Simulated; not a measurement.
# Ga$_{3}$Se: what symmetry allows forces and stress to be

```
CELL_PARAMETERS angstrom
4.08168 0.00000 -0.00301
0.00000 4.53641 0.00000
-0.00301 0.00000 4.19329
ATOMIC_POSITIONS crystal
Ga 0.00000 0.44426 0.50000
Ga 0.50000 0.03525 0.50000
Ga 0.50000 0.51353 0.00000
Se 0.00000 0.00696 0.00000
```

These are results of an electronic-structure code, DFT PBE, scalar-relativistic, plane waves, PAW, not measurements.

Settings: cutoff 420 eV, Γ-centred mesh 10×8×10 on the computed 4-atom cell, Gaussian smearing of 0.10 eV; no spin polarisation.

This distorted cell has space group P2, with 2 operations.

Question: Without a calculation: in which directions can each atom feel a force?

Answer: A force must be left unchanged by every operation that keeps its atom in place, so it lies in the space that those operations leave fixed. Atoms that the group maps onto each other feel forces of one size.
| atom | site symmetry | operations at the site | equivalent to atom | allowed force (Cartesian) |
| --- | --- | --- | --- | --- |
| Ga1 | 2 | 2 | 1 | along (0.00, 1.00, 0.00) |
| Ga2 | 2 | 2 | 2 | along (0.00, 1.00, 0.00) |
| Ga3 | 2 | 2 | 3 | along (0.00, 1.00, 0.00) |
| Se4 | 2 | 2 | 4 | along (0.00, 1.00, 0.00) |

That leaves 4 independent force components of 12, tied by 1 condition that the forces sum to zero, so 3 remain. A relaxation in this cell that keeps the symmetry moves the atoms in these directions alone.

Question: And the stress tensor?

Answer: It must be invariant under the point group, which leaves 4 independent components: yz, xy vanish.

Question: Do the computed values obey this?

Answer: Yes. Forces (eV/Å):
```
Ga1  0.000  0.717  0.000
Ga2  0.000 -0.647  0.000
Ga3  0.000  0.347  0.000
Se4  0.000 -0.417  0.000
```

Stress (GPa, compression positive, xx yy zz yz xz xy): 6.26 5.66 5.63 0.00 0.02 0.00. The program imposes the same operations on density, forces and stress, so this confirms the analysis and is no independent test of the calculation.

Spin polarisation was left out, and a magnetic state may lie lower.

Timing: the PBE single point behind this (4 atoms in its input) took 79 s of wall time on one thread (processor not recorded). Launch command: `dft run input.yaml --threads 1 --pin off --max-ram 1331MiB --backend cpu --events-out ev --progress --plain --runs-dir out`. The program was a development build.
